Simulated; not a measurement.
CuPt:

```
CELL_PARAMETERS angstrom
1.36230 0.78652 4.24445
-1.36230 0.78652 4.24445
0.00000 -1.57305 4.24445
ATOMIC_POSITIONS crystal
Pt 0.50000 0.50000 0.50000
Cu 0.00000 0.00000 0.00000
```

The cell comes from a database or a generator and needn't be the stable form of this composition.

Base run:

```yaml
Program: an electronic-structure code
Functional: LDA
Potentials_or_basis: all-electron LAPW, scalar-relativistic
Cutoff: 288 eV (chosen from the basis error)
Basis_error_allowed: 0.001 eV/atom
k_mesh: 11 × 11 × 11
Occupations: fermi-dirac, width 0.05 eV
Spin: no spin polarisation
```

Its results: pressure -9.6 GPa.

**Question.** The run is repeated on the same cell with these changes: functional from LDA to PBEsol. What comes out?

**Answer.** Pressure -3.9 GPa.

PBEsol binds less tightly than LDA, so the same cell stands under more pressure.

Wall-clock times with 2 atoms in the input: LDA band structure, 62 s; PBEsol band structure, 84 s. They ran on one thread of Intel Xeon at 2.7 GHz. This isn't a like-for-like benchmark. The hosts were shared, and the program was a development build.
